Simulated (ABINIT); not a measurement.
# ThTe (Pm-3m) in ABINIT: single point with r2SCAN

Aim: the single point of ThTe with r2SCAN.

Everything below comes from runs of ABINIT 10.8.3 (patched build). Logs are shortened: lines on timing, memory, paths and dates and some standing lists are left out, and cuts for length are marked. The log counts tension as positive stress, the text compression.

### Step 1. Starting point

Symmetry: Pm-3m, No. 221, cubic system. The conventional cell has a = 3.838 Å, b = 3.838 Å, c = 3.838 Å, α = 90.00°, β = 90.00°, γ = 90.00°. Th (site symmetry m-3m) has 8 Te at 3.32 Å as nearest neighbours. Around Te (site symmetry m-3m) lie 8 Th at 3.32 Å.

### Step 2. Single point, r2SCAN

The input, run.abi:

```
pp_dirpath "./"
pseudos "Th.upf, Te.upf"

acell 3*1.0
rprim
     7.2527688663     0.0000000000     0.0000000000
     0.0000000000     7.2527688663     0.0000000000
     0.0000000000     0.0000000000     7.2527688663
ntypat 2
znucl 90 52
natom 2
typat 1 2
xred
     0.5000000000     0.5000000000     0.5000000000
     0.0000000000     0.0000000000     0.0000000000

ecut 1142.878222 eV

kptopt 1
ngkpt 5 5 5
nshiftk 1
shiftk 0.0 0.0 0.0

ixc -497498
usekden 1
nc_xccc_gspace 1
boxcutmin 3.0

nband 26
occopt 3
tsmear 0.05 eV

nstep 100
tolvrs 1.0e-9

iomode 3
prtwf 0
prtden 0
prteig 0
prtebands 0
enunit 2
prtvol 2
```

Potentials or basis: PseudoDojo NC SR PBE v0.4.1 standard with unnamed-code NC actinides.

Command:

```
mpirun --bind-to none -np 4 abinit run.abi > log 2>&1
```

run.abo:

```text
[... set-up lines left out ...]
 ETOT  1  -279.94803950382    -2.799E+02 3.929E-01 5.457E+02
 ETOT  2  -280.15980484463    -2.118E-01 8.264E-02 6.465E+01
 ETOT  3  -280.16371279163    -3.908E-03 4.174E-02 3.340E+00
 ETOT  4  -280.16438625376    -6.735E-04 1.832E-02 3.248E-01
 ETOT  5  -280.16460093414    -2.147E-04 1.265E-02 6.659E-02
 ETOT  6  -280.16468654049    -8.561E-05 4.989E-03 3.014E-03
 ETOT  7  -280.16472254585    -3.601E-05 6.622E-03 1.266E-02
 ETOT  8  -280.16473891231    -1.637E-05 2.257E-03 2.568E-03
 ETOT  9  -280.16474641435    -7.502E-06 6.636E-03 4.060E-03
 ETOT 10  -280.16475002937    -3.615E-06 3.805E-03 1.788E-04
[... 10 lines left out ...]
 ETOT 21  -280.16475304430    -9.292E-10 4.583E-04 1.893E-06
 ETOT 22  -280.16475304467    -3.699E-10 4.053E-04 4.015E-06
 ETOT 23  -280.16475304494    -2.779E-10 2.844E-04 2.033E-06
 ETOT 24  -280.16475304507    -1.237E-10 2.687E-04 1.043E-06
 ETOT 25  -280.16475304510    -3.752E-11 2.027E-04 7.626E-07
 ETOT 26  -280.16475304512    -1.057E-11 2.158E-04 4.735E-07
 ETOT 27  -280.16475304511     5.002E-12 1.649E-04 1.281E-06
 ETOT 28  -280.16475304514    -2.740E-11 1.810E-04 1.327E-07
 ETOT 29  -280.16475304514    -3.126E-12 1.386E-04 1.017E-07
 ETOT 30  -280.16475304516    -1.967E-11 1.498E-04 4.822E-10

 At SCF step   30       vres2   =  4.82E-10 < tolvrs=  1.00E-09 =>converged.

Result for kinetic energy density :

--------------------------------------------------------------------------------
 Total kinetic energy density [Ha/Bohr^3]
)     Maximum=    1.4397E+01  at reduced coord.    0.0000    0.0000    0.9375
)     Minimum=    2.0823E-03  at reduced coord.    0.5000    0.5000    0.5000
   Integrated=    1.1822E+02
--------------------------------------------------------------------------------

 Cartesian components of stress tensor (hartree/bohr^3)
  sigma(1 1)= -8.35409980E-05  sigma(3 2)=  0.00000000E+00
  sigma(2 2)= -8.35409980E-05  sigma(3 1)=  0.00000000E+00
  sigma(3 3)= -8.35409980E-05  sigma(2 1)=  0.00000000E+00

--- !ResultsGS
iteration_state: {dtset: 1, }
comment   : Summary of ground state results
lattice_vectors:
- [  7.2527689,   0.0000000,   0.0000000, ]
- [  0.0000000,   7.2527689,   0.0000000, ]
- [  0.0000000,   0.0000000,   7.2527689, ]
lattice_lengths: [   7.25277,    7.25277,    7.25277, ]
lattice_angles: [ 90.000,  90.000,  90.000, ] # degrees, (23, 13, 12)
lattice_volume:   3.8151491E+02
convergence: {deltae: -1.967E-11, res2:  4.822E-10, residm:  1.498E-04, diffor: null, }
etotal    :  -2.80164753E+02
entropy   :   0.00000000E+00
fermie    :   4.14385585E-01
cartesian_stress_tensor: # hartree/bohr^3
- [ -8.35409980E-05,   0.00000000E+00,   0.00000000E+00, ]
- [  0.00000000E+00,  -8.35409980E-05,   0.00000000E+00, ]
- [  0.00000000E+00,   0.00000000E+00,  -8.35409980E-05, ]
pressure_GPa:   2.4579E+00
xred      :
- [  5.0000E-01,   5.0000E-01,   5.0000E-01, Th]
- [  0.0000E+00,   0.0000E+00,   0.0000E+00, Te]
cartesian_forces: # hartree/bohr
- [ -0.00000000E+00,  -0.00000000E+00,  -0.00000000E+00, ]
- [ -0.00000000E+00,  -0.00000000E+00,  -0.00000000E+00, ]
force_length_stats: {min:   0.00000000E+00, max:   0.00000000E+00, mean:   0.00000000E+00, }
...

 Integrated electronic density in atomic spheres:
 ------------------------------------------------
 Atom  Sphere_radius  Integrated_density
    1        2.00000         15.91641262
    2        2.00000         12.03016956
================================================================================

 ----iterations are completed or convergence reached----

 Mean square residual over all n,k,spin=   21.496E-07; max=  14.982E-05
   0.0000  0.0000  0.0000    1  4.85901E-05 kpt; spin; max resid(k); each band:
  7.81E-16 5.70E-16 7.18E-16 1.12E-14 1.12E-14 4.51E-14 3.62E-18 3.28E-18
  3.52E-18 5.06E-17 5.06E-17 1.44E-14 1.44E-14 1.42E-14 1.03E-14 2.72E-13
  5.45E-14 2.69E-13 1.47E-14 1.53E-14 1.29E-10 3.90E-11 3.72E-08 3.26E-08
  2.04E-06 4.86E-05
   0.2000  0.0000  0.0000    1  1.47288E-05 kpt; spin; max resid(k); each band:
  4.11E-15 4.82E-15 7.25E-16 1.22E-14 1.04E-14 3.32E-14 1.35E-17 1.56E-17
[... 54 lines left out ...]
 cartesian forces (hartree/bohr) at end:
    1     -0.00000000000000    -0.00000000000000    -0.00000000000000
    2     -0.00000000000000    -0.00000000000000    -0.00000000000000
 frms,max,avg= 0.0000000E+00 0.0000000E+00   0.000E+00  0.000E+00  0.000E+00 h/b

 cartesian forces (eV/Angstrom) at end:
    1     -0.00000000000000    -0.00000000000000    -0.00000000000000
    2     -0.00000000000000    -0.00000000000000    -0.00000000000000
 frms,max,avg= 0.0000000E+00 0.0000000E+00   0.000E+00  0.000E+00  0.000E+00 e/A
 length scales=  1.000000000000  1.000000000000  1.000000000000 bohr
              =  0.529177210544  0.529177210544  0.529177210544 angstroms
 Fermi (or HOMO) energy (hartree) =   0.41439   Average Vxc (hartree)=  -0.45534
 Eigenvalues (hartree) for nkpt=  10  k points:
 kpt#   1, nband= 26, wtk=  0.00800, kpt=  0.0000  0.0000  0.0000 (reduced coord)
  -2.72269   -2.72269   -2.72269   -2.72116   -2.72116   -1.15405   -0.97845   -0.97845
  -0.97845   -0.97816   -0.97816   -0.28608   -0.28608   -0.28608   -0.09830    0.33161
   0.33161    0.33161    0.33850    0.33850    0.46969    0.48733    0.48733    0.48733
   0.50725    0.54067
      occupation numbers for kpt#   1
   2.00000    2.00000    2.00000    2.00000    2.00000    2.00000    2.00000    2.00000
   2.00000    2.00000    2.00000    2.00000    2.00000    2.00000    2.00000    2.00000
   2.00000    2.00000    2.00000    2.00000    0.00000    0.00000    0.00000    0.00000
   0.00000    0.00000
 kpt#   2, nband= 26, wtk=  0.04800, kpt=  0.2000  0.0000  0.0000 (reduced coord)
  -2.72269   -2.72269   -2.72269   -2.72116   -2.72116   -1.15362   -0.97849   -0.97849
  -0.97845   -0.97816   -0.97805   -0.29977   -0.28480   -0.28480   -0.07926    0.24875
   0.32141    0.32141    0.34774    0.39266    0.47541    0.48509    0.48509    0.50270
   0.52446    0.52586
      occupation numbers for kpt#   2
   2.00000    2.00000    2.00000    2.00000    2.00000    2.00000    2.00000    2.00000
[... 68 lines left out ...]
      occupation numbers for kpt#   9
   2.00000    2.00000    2.00000    2.00000    2.00000    2.00000    2.00000    2.00000
   2.00000    2.00000    2.00000    2.00000    2.00000    2.00000    2.00000    2.00000
   2.00000    2.00000    1.99979    0.00000    0.00000    0.00000    0.00000    0.00000
   0.00000    0.00000
 kpt#  10, nband= 26, wtk=  0.06400, kpt=  0.4000  0.4000  0.4000 (reduced coord)
  -2.72269   -2.72269   -2.72269   -2.72115   -2.72115   -1.15082   -0.97862   -0.97862
  -0.97859   -0.97772   -0.97772   -0.30510   -0.30397   -0.30397   -0.03449    0.20246
   0.20246    0.22351    0.46181    0.47538    0.47538    0.51340    0.51517    0.51517
   0.51662    0.53171
      occupation numbers for kpt#  10
   2.00000    2.00000    2.00000    2.00000    2.00000    2.00000    2.00000    2.00000
   2.00000    2.00000    2.00000    2.00000    2.00000    2.00000    2.00000    2.00000
   2.00000    2.00000    0.00000    0.00000    0.00000    0.00000    0.00000    0.00000
   0.00000    0.00000
 Fermi (or HOMO) energy (eV) =  11.27601   Average Vxc (eV)= -12.39048
 Eigenvalues (   eV  ) for nkpt=  10  k points:
 kpt#   1, nband= 26, wtk=  0.00800, kpt=  0.0000  0.0000  0.0000 (reduced coord)
 -74.08820  -74.08820  -74.08820  -74.04665  -74.04665  -31.40325  -26.62504  -26.62504
 -26.62504  -26.61716  -26.61716   -7.78476   -7.78476   -7.78476   -2.67494    9.02359
   9.02359    9.02359    9.21100    9.21100   12.78103   13.26083   13.26083   13.26083
  13.80299   14.71226
 kpt#   2, nband= 26, wtk=  0.04800, kpt=  0.2000  0.0000  0.0000 (reduced coord)
 -74.08822  -74.08822  -74.08820  -74.04665  -74.04652  -31.39168  -26.62596  -26.62596
 -26.62498  -26.61707  -26.61417   -8.15724   -7.74993   -7.74993   -2.15674    6.76887
   8.74595    8.74595    9.46248   10.68478   12.93657   13.19984   13.19986   13.67913
  14.27138   14.30930
 kpt#   3, nband= 26, wtk=  0.04800, kpt=  0.4000  0.0000  0.0000 (reduced coord)
 -74.08826  -74.08826  -74.08820  -74.04665  -74.04631  -31.37286  -26.62744  -26.62744
 -26.62489  -26.61693  -26.60934   -8.66980   -7.69269   -7.69269   -1.24652    4.67505
   8.29840    8.29840   10.04212   12.19981   12.59829   13.22976   13.22976   13.51840
  14.20231   14.20237
 kpt#   4, nband= 26, wtk=  0.09600, kpt=  0.2000  0.2000  0.0000 (reduced coord)
 -74.08824  -74.08822  -74.08822  -74.04659  -74.04646  -31.38043  -26.62648  -26.62594
[... 18 lines left out ...]
 kpt#   8, nband= 26, wtk=  0.19200, kpt=  0.4000  0.2000  0.2000 (reduced coord)
 -74.08827  -74.08827  -74.08824  -74.04645  -74.04624  -31.35124  -26.62831  -26.62692
 -26.62643  -26.61241  -26.60768   -8.50716   -7.98044   -7.92326   -1.27787    5.70187
   6.84428    8.19726   11.21246   11.75783   12.71658   13.23967   13.31796   13.56972
  14.03219   14.30485
 kpt#   9, nband= 26, wtk=  0.19200, kpt=  0.4000  0.4000  0.2000 (reduced coord)
 -74.08831  -74.08827  -74.08827  -74.04635  -74.04614  -31.33353  -26.62859  -26.62803
 -26.62725  -26.60994  -26.60515   -8.39155   -8.35815   -7.88951   -1.26609    6.05366
   6.31811    7.63409   10.81879   12.60679   12.75671   13.52322   13.64945   13.90685
  14.00428   14.03792
 kpt#  10, nband= 26, wtk=  0.06400, kpt=  0.4000  0.4000  0.4000 (reduced coord)
 -74.08830  -74.08830  -74.08830  -74.04613  -74.04613  -31.31534  -26.62974  -26.62974
 -26.62886  -26.60505  -26.60505   -8.30222   -8.27132   -8.27132   -0.93852    5.50931
   5.50931    6.08209   12.56636   12.93573   12.93573   13.97031   14.01843   14.01851
  14.05782   14.46867
 Total charge density [el/Bohr^3]
)     Maximum=    1.5877E+00  at reduced coord.    0.9219    0.9375    0.9844
)Next maximum=    1.5877E+00  at reduced coord.    0.0781    0.9375    0.9844
)     Minimum=    3.2667E-04  at reduced coord.    0.5000    0.5000    0.5000
)Next minimum=    3.7398E-04  at reduced coord.    0.0000    0.0000    0.0000
   Integrated=    3.8000E+01

--- !EnergyTerms
iteration_state     : {dtset: 1, }
comment             : Components of total free energy in Hartree
kinetic             :  1.18217771112465E+02
hartree             :  5.71241091998242E+01
xc                  : -4.45273057538527E+01
Ewald energy        : -1.83665239222941E+02
psp_core            :  8.76117573527771E+00
local_psp           : -1.92940919280815E+02
non_local_psp       : -4.31336178846574E+01
internal            : -2.80164026094700E+02
'-kT*entropy'       : -7.26950460662704E-04
total_energy        : -2.80164753045160E+02
total_energy_eV     : -7.62367130762174E+03
band_energy         : -3.88660133338006E+01
...

 Cartesian components of stress tensor (hartree/bohr^3)
  sigma(1 1)= -8.35409980E-05  sigma(3 2)=  0.00000000E+00
  sigma(2 2)= -8.35409980E-05  sigma(3 1)=  0.00000000E+00
  sigma(3 3)= -8.35409980E-05  sigma(2 1)=  0.00000000E+00

-Cartesian components of stress tensor (GPa)         [Pressure=  2.4579E+00 GPa]
- sigma(1 1)= -2.45786102E+00  sigma(3 2)=  0.00000000E+00
- sigma(2 2)= -2.45786102E+00  sigma(3 1)=  0.00000000E+00
- sigma(3 3)= -2.45786102E+00  sigma(2 1)=  0.00000000E+00

== END DATASET(S) ==============================================================
================================================================================

 -outvars: echo values of variables after computation  --------
            acell      1.0000000000E+00  1.0000000000E+00  1.0000000000E+00 Bohr
           etotal     -2.8016475305E+02
            fcart     -0.0000000000E+00 -0.0000000000E+00 -0.0000000000E+00
                      -0.0000000000E+00 -0.0000000000E+00 -0.0000000000E+00
            rprim      7.2527688663E+00  0.0000000000E+00  0.0000000000E+00
                       0.0000000000E+00  7.2527688663E+00  0.0000000000E+00
                       0.0000000000E+00  0.0000000000E+00  7.2527688663E+00
           strten     -8.3540997992E-05 -8.3540997992E-05 -8.3540997992E-05
                       0.0000000000E+00  0.0000000000E+00  0.0000000000E+00
           xangst      1.9189999987E+00  1.9189999987E+00  1.9189999987E+00
                       0.0000000000E+00  0.0000000000E+00  0.0000000000E+00
             xred      5.0000000000E-01  5.0000000000E-01  5.0000000000E-01
                       0.0000000000E+00  0.0000000000E+00  0.0000000000E+00
 Calculation completed.
```

Run time: 3.3 min. Hardware: 4 MPI ranks of Intel Xeon 6975P-C (Granite Rapids), shared host; peak memory 0.72 GiB.

What came out:

- Free energy: -7623.6713 eV
- Pressure: 2.5 GPa
- Band gap on the k mesh: none (metal or under the smearing width)
- Valence electrons inside the program's atomic spheres: Th 15.92; Te 12.03

Caveat: a meta-GGA on potentials with a model core is unreliable; the potentials were made for another functional, which shifts forces and pressure; spin-orbit coupling is left out, which moves the levels of the heavy elements.
